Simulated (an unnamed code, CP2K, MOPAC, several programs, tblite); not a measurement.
# What cheap methods get right for CdCu2GeSe4

Aim: run CdCu2GeSe4 through methods of unlike cost and see what each gets.

Program: MOPAC, tblite, CP2K, the unnamed code (versions at each run). Level of theory: no spin polarisation, static lattice; gaps from single points on the cell relaxed beforehand with r²SCAN. These are calculated values, not measurements.

## 1. The system as given

Symmetry: I-42m, No. 121, tetragonal system. Conventional cell: a = 5.772 Å, b = 5.772 Å, c = 11.092 Å, α = 90.00°, β = 90.00°, γ = 90.00°. Around Cu (site symmetry -4) lie 4 Se at 2.41 Å. Cd (site symmetry -42m) has 4 Se at 2.66 Å as nearest neighbours. Ge (site symmetry -42m) has 4 Se at 2.41 Å as nearest neighbours. Around Se (site symmetry m) lie 1 Ge at 2.41 Å and 2 Cu at 2.41 Å and 1 Cd at 2.66 Å.

As a file:

```cif
data_structure
_symmetry_space_group_name_H-M 'I-42m'
_symmetry_Int_Tables_number 121
_cell_length_a 5.7719
_cell_length_b 5.7719
_cell_length_c 11.0921
_cell_angle_alpha 90.000
_cell_angle_beta 90.000
_cell_angle_gamma 90.000
_cell_volume 369.53
loop_
_atom_site_label
_atom_site_type_symbol
_atom_site_symmetry_multiplicity
_atom_site_Wyckoff_symbol
_atom_site_fract_x
_atom_site_fract_y
_atom_site_fract_z
_atom_site_occupancy
Cu1 Cu 4 d 0.00000 0.50000 0.25000 1
Cd1 Cd 2 a 0.00000 0.00000 0.00000 1
Ge1 Ge 2 b 0.50000 0.50000 0.00000 1
Se1 Se 8 i 0.73063 0.73063 0.13525 1
```

The structure type (stannite) is imposed and need not be the compound's stable one.

**Question.** The methods are PM6, PM7, GFN1-xTB (tblite), GFN2-xTB (tblite), PBE/DZVP, PBE/SZV, coarse PBE, PBE, r2SCAN. What gap does r2SCAN give on this cell, and which other methods (full PBE left aside) come nearest to r2SCAN and farthest in gap, volume and bulk modulus?

| quantity | value |
| --- | --- |
| r2SCAN | gap 0.16 eV, 23.10 Å³/atom, B₀ 65 GPa |
| gap: nearest and farthest of the other methods | GFN1-xTB (tblite), PBE/DZVP, PBE/SZV, coarse PBE (about 0.16 eV off); GFN2-xTB (tblite) (+0.92 eV) |
| volume: nearest and farthest of the other methods | GFN1-xTB (tblite) (-0.4 %), GFN2-xTB (tblite) (+6.3 %) |
| bulk modulus: nearest and farthest of the other methods | GFN1-xTB (tblite) (+6 %), GFN2-xTB (tblite) (-39 %) |

In words: For the gap (full PBE left aside), GFN1-xTB (tblite), PBE/DZVP, PBE/SZV, coarse PBE tie for nearest to r2SCAN, all without the gap that it finds; GFN2-xTB (tblite) is farthest. For the volume, of the 3 methods compared (full PBE left aside), GFN1-xTB (tblite) comes nearest to r2SCAN and GFN2-xTB (tblite) is farthest. For the bulk modulus, of the 3 methods compared (full PBE left aside), GFN1-xTB (tblite) comes nearest to r2SCAN and GFN2-xTB (tblite) is farthest. A minimal basis or a coarse cutoff and mesh shifts results by its own error, so closeness to r2SCAN can be chance. Cluster runs see only the k-points that fold onto the zone centre, so their gaps can miss the band edges. PM7, PM6 ended in an unphysical state and are left out of the comparison. No volume is given for PBE/SZV, coarse PBE, which can hide a larger miss. CPU: 2.2 min (r2SCAN). GFN1-xTB (tblite), PBE/DZVP, PBE/SZV, coarse PBE, PBE disagree with r2SCAN even on whether there is a gap. r2SCAN is a yardstick, not the truth: it usually gives gaps below the measured ones. A measured gap of CdCu2GeSe4 is 1.2 eV (direct; 300 K; “Specific features of band structure and optical anisotropy of Cu2CdGeSe4 quaternary compounds”, 2013, arxiv:1311.6753); the calculated 0.16 eV misses it by -1.04 eV. So large a miss can be the level of theory's own, or it may mean another phase, state or a wrong row. That value is r2SCAN's. Of all methods here GFN2-xTB (tblite) lies nearest to the measured gap (1.07 eV), which may be luck in a method this rough.

Hardware for the timed runs behind this: 1 to 2 threads of Arm Neoverse V1. The hosts were shared with other jobs. The unnamed code was a development build.
